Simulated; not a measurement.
From input file to script: ClO, space group Pm-3m.

```yaml
crystal:
  lattice:
    - [3.185217, 0.0, 0.0]
    - [0.0, 3.185217, 0.0]
    - [0.0, 0.0, 3.185217]
  atoms:
    - { symbol: Cl, position: [0.0, 0.0, 0.0] }
    - { symbol: O, position: [0.5, 0.5, 0.5] }
kpoints:
  mp_grid:
    grid: [8, 8, 8]
hamiltonian:
  xc: pbe
  dispersion: d3bjatm
scf:
  occupations:
    method: fermi_dirac
    width: 0.15
phonons:
  method: dfpt
  qpoints:
    - [0.0, 0.0, 0.0]
    - [0.0, 0.0, 0.5]
```

`dfpt_clo.py`
```python
"""Zone-centre and zone-boundary phonons of ClO by linear response."""

from dataclasses import dataclass
from pathlib import Path

import dft
import numpy as np


@dataclass
class Settings:
    sigma: float = 0.15
    functional: str = "PBE"
    vdw: str = "d3bjatm"
    kmesh: tuple[int, ...] = (8, 8, 8)


settings = Settings()

vectors = np.array([
    [3.185217, 0.0, 0.0],
    [0.0, 3.185217, 0.0],
    [0.0, 0.0, 3.185217],
])
clo = (
    dft.Lattice.of(vectors)
    .atom("Cl", [0.0, 0.0, 0.0])
    .atom("O", [0.5, 0.5, 0.5])
)

model = clo.calculation()
model = model.occupations(dft.OccupationsMethod.FERMI_DIRAC, width=settings.sigma)
model = model.functional(settings.functional, dispersion=settings.vdw)
model = model.kpoints(*settings.kmesh)
model = model.phonons("dfpt", points=[(0, 0, 0), (0, 0, 0.5)])
res = model.run(runs_dir="runs")
ph = res.phonons

for q in ph.qpoints:
    print("q =", np.round(q.q_frac, 3), "1/cm:", " ".join(f"{w:.1f}" for w in q.omega_inv_cm))
```

Output of `python dfpt_clo.py`:
```text
DeckWarning: basis.ecutwfc = 420 eV, auto-derived from the records' recommended cutoffs: set by Cl (normal level)
q = [0. 0. 0.] 1/cm: -269.3 -269.3 -269.3 -0.0 -0.0 0.0
q = [0.  0.  0.5] 1/cm: -310.2 -310.2 -206.8 -194.2 -194.2 133.7
```
(Warnings from the package without file and line.)

The cell holds an odd number of electrons and is run without spin, so a magnetic state may lie lower. The cell isn't relaxed first, so the values belong to this volume. Dispersion corrections can be off by several per cent in the lattices of metals, and by several GPa in the pressure at a fixed cell. For a metal this k-point mesh is coarse: on a finer one energies can move by several to tens of meV an atom and pressures by half a GPa or more, differences at one mesh by less. A negative frequency stands for an imaginary mode. This cell is a computed structure, which may not be the phase found in nature. The structure is taken as given; imaginary modes can come from an unrelaxed or unstable start. Phonons of metals also depend on mesh and smearing. Finished in 13 s on 1 thread of Intel(R) Xeon(R) 6975P-C (Granite Rapids), with other jobs on the host, peak memory 0.53 GiB.

(Lines on the test bed's own set-up are left out of the output.)
